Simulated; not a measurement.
A plane-wave DFT run (scalar-relativistic PAW potentials unless the input names others): input and command.

```yaml
crystal:
  lattice:
    - [-5.4758851268, -5.4758851268, 5.4758851268]
    - [-5.4758851268, 5.4758851268, -5.4758851268]
    - [5.4758851268, -5.4758851268, -5.4758851268]
  atoms:
    - { symbol: Rb, position: [0.5, 0.5, 0.5] }
    - { symbol: Rb, position: [0.0, 0.5, 0.5] }
    - { symbol: K, position: [0.5, 0.0, 0.5] }
    - { symbol: K, position: [0.0, 0.0, 0.5] }
    - { symbol: Rb, position: [0.5, 0.5, 0.0] }
    - { symbol: Rb, position: [0.0, 0.5, 0.0] }
    - { symbol: K, position: [0.5, 0.0, 0.0] }
    - { symbol: K, position: [0.0, 0.0, 0.0] }
basis:
  ecutwfc: 420
  xc_grid: 4
  ecutrho_ratio: 6
kpoints:
  mp_grid: { grid: [6, 6, 6] }
hamiltonian:
  xc: pbe
scf:
  occupations: { method: gaussian, width: 0.1 }
output:
  forces: true
  eigenvalues: true
  stress: true
```

```bash
dft run input.yaml --threads 1 --pin off --max-ram 2560MiB --backend cpu --events-out ev --progress --plain --runs-dir out
```

Abridged log:
```
Pseudopotentials: kind: paw
Pseudopotential: Rb, paw, valence charge 9, recommended cutoff 420 eV (normal)
Pseudopotential: K, paw, valence charge 9, recommended cutoff 420 eV (normal)
Functional definition: PBE
Crystal: 8 atoms, lattice volume = 656.785 Å³
Basis set: ecut = 420 eV, 12839 PW (Γ), exchange–correlation on 320×320×320 points (64 copies of the dense FFT grid, shifted against one another)
Bands: 44, of which v1, the nominal top of the filled ones, is band 36 counted from 1 (35 counted from 0)
Symmetry: 32 space group operations
Space group: Cmmm (ITA 65), of the structure as read, at distance tolerance 8.7e-5 Å
k-points: 46 of 216
Initial density: superposition of atomic densities (neutral atoms: chi_scale 0, normalization atom), corrected by the library's trained network
Initial wavefunctions: pseudopotential atomic-orbital guess
Functional: x = pbe(κ = 0.804, μ = 0.21951497), c = pbe(β = 0.06672455)
SCF iter   1: F=—  HF=-19220.501285 eV  |F-HF|=—  |Δ(HF+E_count)|=         —  Δρ=2.75e-4  dr2=7.05e-4  ethr=1.77e-3  ⟨swp⟩=11.6  Hψ=9680  notcnv=0
SCF iter   2: F=—  HF=-19220.504007 eV  |F-HF|=—  |Δ(HF+E_count)|=   2.72e-3  Δρ=1.66e-4  dr2=4.65e-4  ethr=9.80e-7  ⟨swp⟩=3.2  Hψ=4284  notcnv=0  defer=3
SCF iter   3: F=—  HF=-19220.504357 eV  |F-HF|=—  |Δ(HF+E_count)|=   3.51e-4  Δρ=3.71e-5  dr2=6.98e-5  ethr=6.46e-7  ⟨swp⟩=3.0  Hψ=3648  notcnv=0  defer=3
SCF iter   4: F=—  HF=-19220.504573 eV  |F-HF|=—  |Δ(HF+E_count)|=   2.16e-4  Δρ=1.46e-5  dr2=1.41e-5  ethr=9.70e-8  ⟨swp⟩=2.0  Hψ=2138  notcnv=0  defer=3
SCF iter   5: F=—  HF=-19220.504570 eV  |F-HF|=—  |Δ(HF+E_count)|=   3.26e-6  Δρ=5.76e-6  dr2=6.81e-7  ethr=1.96e-8  ⟨swp⟩=2.1  Hψ=2174  notcnv=0  defer=3
SCF iter   6: F=-19220.504570 eV  HF=-19220.504570 eV  |F-HF|=9.09e-9  |Δ(HF+E_count)|=   2.13e-7  Δρ=1.98e-6  dr2=8.40e-8  ethr=1.39e-10  ⟨swp⟩=11.4  Hψ=10823  notcnv=0
SCF 1 converged in 6 iterations: F = -19220.504570 eV  dr2 = 8.40e-8
SCF converged after 6 iterations
Free energy (F): -19220.504570 eV
Harris-Foulkes:  -19220.504570 eV  (|F-HF|=9.09e-9)
Internal energy: -19220.464604 eV  (E = F + TS)
E sigma→0 (E₀):  -19220.484587 eV
Entropy (-TS):   -0.039966 eV (-4.996 meV/atom)
Fermi energy:    1.858958 eV
--- Forces (eV/Å), atoms counted from 1 ---
  atom   1  Rb     0.00000000     0.00000000     0.00000000
  atom   2  Rb     0.00000000     0.00000000     0.00000000
  atom   3  K      0.00000000     0.00000000     0.00000000
  atom   4  K      0.00000000     0.00000000     0.00000000
  atom   5  Rb     0.00000000     0.00000000     0.00000000
  atom   6  Rb     0.00000000     0.00000000     0.00000000
  atom   7  K      0.00000000     0.00000000     0.00000000
  atom   8  K      0.00000000     0.00000000     0.00000000
--- Stress (GPa, compression-positive) ---
        0.004488       0.000000      -0.004429
        0.000000       0.012619       0.000000
       -0.004429       0.000000       0.004488
  P = ⅓ Tr σ = 0.0072 GPa (0.072 kbar)
```

Apart from outputs, empty bands and the relaxation, which only the reference makes, the input differs from a reference run on usual settings in basis.xc_grid: not typed → 4; basis.ecutrho_ratio: not typed → 6. The reference, at the same geometry, ended its own course with pressure 0.01 GPa, largest force 0.000 eV/Å, no gap on the mesh. This run converged in 6 SCF iterations with an energy at zero smearing within 0.01 meV/atom of the reference's, pressure 0.01 GPa, largest force 0.000 eV/Å, no gap on the mesh.

The run took 71 s on 1 thread of Intel(R) Xeon(R) Platinum 8488C (Sapphire Rapids), on a shared host, peak memory 2 GiB.